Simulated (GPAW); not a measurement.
Crystal: Ti2Co.

```
Co Ti
1.0
     0.00000    3.36500    3.36500
     3.36500    0.00000    3.36500
     3.36500    3.36500    0.00000
Co Ti
2 4
Direct
  0.75000 0.75000 0.75000
  0.50000 0.50000 0.50000
  0.12500 0.62500 0.12500
  0.12500 0.12500 0.62500
  0.62500 0.12500 0.12500
  0.12500 0.12500 0.12500
```

```yaml
Program: GPAW 26.7.0
Task: relaxation of cell and atoms
Functional: PBEsol
Dispersion: D3
Potentials_or_basis: PAW data sets generated in the run's folder for this functional
Cutoff: 600 eV
Basis: pw
k_mesh: 5 × 5 × 5
Occupations: fermi-dirac, width 0.05 eV
Spin: collinear spin, ferromagnetic start
Starting_moments: "[2.0, 2.0, 1.0, 1.0, 1.0, 1.0] μB"
```

At the start: pressure 9.9 GPa; volume 12.70 Å³/atom.

Problem. Where does the relaxation end?

Solution. Over 4 steps the energy falls by 29.3 meV/atom and the volume is 13.52 Å³/atom (+6.4 %); space group Fd-3m (No. 227, to 0.05 Å); moment 1.72 μB per cell.

Step by step:
| step | energy change (eV) | largest force (eV/Å) | pressure (GPa) | volume (Å³) |
| --- | --- | --- | --- | --- |
| 1 | 0.0000 | 0.0000 | 9.86 | 76.21 |
| 2 | -0.0282 | 0.0000 | 8.87 | 76.63 |
| 3 | -0.1736 | 0.0001 | 0.52 | 80.81 |
| 4 | -0.1759 | 0.0000 | 0.03 | 81.09 |

Final structure:
```
CELL_PARAMETERS angstrom
0.00000 3.43548 3.43548
3.43548 0.00000 3.43548
3.43548 3.43548 0.00000
ATOMIC_POSITIONS crystal
Co 0.75000 0.75000 0.75000
Co 0.50000 0.50000 0.50000
Ti 0.12500 0.62500 0.12500
Ti 0.12500 0.12500 0.62500
Ti 0.62500 0.12500 0.12500
Ti 0.12500 0.12500 0.12500
```

Caveat: each step starts from the last one's moments, so a moment once lost doesn't come back; the real-space grid changes only in steps as the cell moves; pairwise dispersion overbinds metals, which lowers pressure and volume.

Run time: the PBEsol+D3 cell relaxation behind this (6 atoms in its input) took 10 min on one thread of Intel Xeon Platinum 8259CL (Skylake/Cascade Lake). The host was shared, so the time is rough.
